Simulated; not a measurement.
Crystal: TaS2.

```
Ta S
1.0
     3.35000    0.00000    0.00000
    -1.67500    2.90119    0.00000
     0.00000    0.00000    5.86000
Ta S
1 2
Cartesian
  0.0000 0.0000 0.0000
  1.6750 0.9671 4.3950
  0.0000 1.9341 1.4650
```

- Program: an electronic-structure code
- Task: relaxation of cell and atoms
- Functional: revPBE
- Potentials or basis: built-in PAW
- Cutoff: 420 eV (not typed: the program's choice for these potentials)
- k mesh: 9 × 9 × 5
- Occupations: fermi-dirac, width 0.05 eV
- Spin: no spin polarisation

At the start: volume 18.98 Å³/atom.

Question: How do energy, volume and symmetry change on relaxing?

Answer: It ends after 20 steps and the volume is 28.01 Å³/atom (+47.5 %); space group P-3m1 (No. 164, to 0.05 Å).

The path:
```csv
step,energy change (eV),largest force (eV/Å),volume (Å³)
1,0.0000,1.2924,56.95
2,-0.1655,0.4865,61.78
3,-0.2068,0.1737,65.79
4,-0.2294,0.1729,66.88
5,-0.2401,0.0625,68.92
6,-0.2431,0.0517,70.96
7,-0.2434,0.0028,71.40
8,-0.2558,0.0068,71.40
9,-0.2596,0.0053,73.06
10,-0.2630,0.0532,75.96
11,-0.2639,0.0010,77.25
12,-0.2640,0.0467,79.71
13,-0.2641,0.0005,79.85
14,-0.2641,0.0004,80.17
15,-0.2670,0.0003,80.17
16,-0.2672,0.0132,81.96
17,-0.2672,0.0148,83.32
18,-0.2671,0.0004,83.77
19,-0.2671,0.0009,84.03
20,-0.2678,0.0008,84.03
```

Final structure:
```
Ta S
1.0
     3.40071    0.00000    0.00000
    -1.70035    2.94510    0.00000
     0.00000    0.00000    8.39032
Ta S
1 2
Direct
  0.00000 0.00000 0.00000
  0.66667 0.33333 0.81721
  0.33333 0.66667 0.18279
```

Caveat: the volume moved by over 15 %; the plane-wave basis is chosen anew once the cell has moved, so the energies of steps on either side of that aren't comparable; this functional lacks dispersion, which binds the layers, so the pressure and a relaxed spacing across them are unreliable, and here the layers came unbound; the volume moved by +48 % from the deposited cell, more than functionals usually miss; the PAW data sets come from PBE, with cores solved anew for the run's functional, which leaves a small shift of forces and pressure.

Cost: the revPBE cell relaxation behind this (3 atoms in its input) took 36 s (wall time) on 2 threads of Intel Xeon at 2.7 GHz, with a peak memory of 0.43 GiB. Launch command: `dft run input.yaml --threads 2 --pin off --max-ram 5632MiB --backend cpu --events-out ev --progress --plain --runs-dir out`. The host was shared, so the time is rough. The program was a development build.
